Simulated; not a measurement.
VRu: levels along high-symmetry lines

```yaml
crystal:
  lattice:
    - [3.00000, 0.00000, 0.00000]
    - [0.00000, 3.00000, 0.00000]
    - [0.00000, 0.00000, 3.00000]
  atoms:
    - { symbol: V, position: [0.50000, 0.50000, 0.50000] }
    - { symbol: Ru, position: [0.00000, 0.00000, 0.00000] }
```

Atom numbers follow the list: V1, Ru2.

Conventional cell: a = 3.000 Å, b = 3.000 Å, c = 3.000 Å, α = 90.00°, β = 90.00°, γ = 90.00°. V (atom 1) has 8 Ru at 2.60 Å as nearest neighbours. Ru (atom 2) has 8 V at 2.60 Å as nearest neighbours.

The cell is COD entry 1527980, as deposited and not checked against the literature; nothing was relaxed.

The magnetic state is the one reached from the start moments; no search over orders was made, so it needn't be the ground state.

All numbers below come from an electronic-structure code, DFT, PBE, all-electron LAPW, scalar-relativistic.

Settings: a Γ-centred 11×11×11 k mesh, Fermi–Dirac smearing of 0.08 eV, basis error target 0.25 meV/atom, spin-polarised from start moments V1 1.5 μB, ending with a cell moment of 0.38 μB.

Points in fractions of the reciprocal vectors of this cell: Γ (0, 0, 0), X (0, 0.5, 0), M (0.5, 0.5, 0), R (0.5, 0.5, 0.5). The path joins them by straight lines in the order Γ–X–M–Γ–R–X–R–M; legs that retrace an earlier one aren't tabulated. Energies are in eV from the Fermi level.

(1) Metal or insulator at this level of theory?

(2) Tabulate bands 19 to 25 of the spin-up channel, counted from the lowest band of the run, along the path.

## Answers

(1) No gap opens: metallic or semimetallic.

(2) 
| k (1/Å) | point | band 19 | band 20 | band 21 | band 22 | band 23 | band 24 | band 25 |
| --- | --- | --- | --- | --- | --- | --- | --- | --- |
| 0.00 | Γ | -5.68 | -2.13 | -2.13 | -2.13 | 0.58 | 0.58 | 2.09 |
| 0.26 |  | -5.43 | -2.17 | -2.17 | -2.01 | 0.30 | 0.68 | 1.58 |
| 0.52 |  | -4.82 | -2.24 | -2.24 | -1.67 | -0.45 | 0.60 | 0.60 |
| 0.79 |  | -4.15 | -2.26 | -2.26 | -1.38 | -1.19 | -0.22 | -0.22 |
| 1.05 | X | -3.88 | -2.24 | -2.24 | -1.92 | -0.87 | -0.55 | -0.55 |
| 1.31 |  | -3.82 | -2.58 | -2.40 | -1.93 | -1.03 | -0.41 | 0.54 |
| 1.57 |  | -3.18 | -2.92 | -2.89 | -1.63 | -0.12 | -0.05 | 1.60 |
| 1.83 |  | -3.63 | -3.57 | -1.26 | -0.34 | 0.15 | 0.58 | 1.66 |
| 2.09 | M | -3.79 | -3.79 | 0.22 | 0.25 | 0.78 | 0.78 | 0.78 |
| 2.46 |  | -3.58 | -3.24 | -1.91 | -1.02 | 0.03 | 0.53 | 0.86 |
| 2.83 |  | -3.92 | -3.03 | -2.49 | -1.85 | -0.21 | 0.19 | 0.24 |
| 3.21 |  | -5.22 | -2.41 | -2.25 | -1.71 | 0.30 | 0.60 | 0.88 |
| 3.58 | Γ | -5.68 | -2.13 | -2.13 | -2.13 | 0.58 | 0.58 | 2.09 |
| 4.03 |  | -5.09 | -2.50 | -2.50 | -1.53 | 0.16 | 0.43 | 0.43 |
| 4.48 |  | -3.79 | -3.33 | -3.33 | -3.24 | 0.56 | 0.56 | 1.03 |
| 4.94 |  | -4.07 | -2.67 | -2.58 | -2.58 | 0.42 | 0.42 | 1.26 |
| 5.39 | R | -4.21 | -2.28 | -2.28 | -2.28 | 0.31 | 0.31 | 1.47 |
| 5.76 |  | -4.10 | -2.71 | -2.64 | -1.93 | 0.36 | 0.36 | 1.25 |
| 6.13 |  | -3.86 | -3.40 | -3.18 | -1.74 | 0.16 | 0.51 | 0.63 |
| 6.50 |  | -3.84 | -3.19 | -2.32 | -2.01 | -0.72 | -0.31 | 0.71 |
| 6.87 | X | -3.88 | -2.24 | -2.24 | -1.92 | -0.87 | -0.55 | -0.55 |
| 8.35 | R | -4.21 | -2.28 | -2.28 | -2.28 | 0.31 | 0.31 | 1.47 |
| 8.61 |  | -4.16 | -2.90 | -2.02 | -2.02 | 0.29 | 0.36 | 1.35 |
| 8.87 |  | -4.02 | -4.02 | -1.26 | -1.26 | 0.26 | 0.36 | 1.09 |
| 9.14 |  | -3.86 | -3.86 | -0.13 | -0.13 | 0.23 | 0.29 | 0.87 |
| 9.40 | M | -3.79 | -3.79 | 0.22 | 0.25 | 0.78 | 0.78 | 0.78 |

Run time: the run behind this (2 atoms in its input) took 77 s (wall time) on one thread (processor not recorded). Command: `dft run input.yaml --threads 1 --pin off --max-ram 3072MiB --backend cpu --events-out ev --progress --plain --runs-dir out`. The program was a development build.
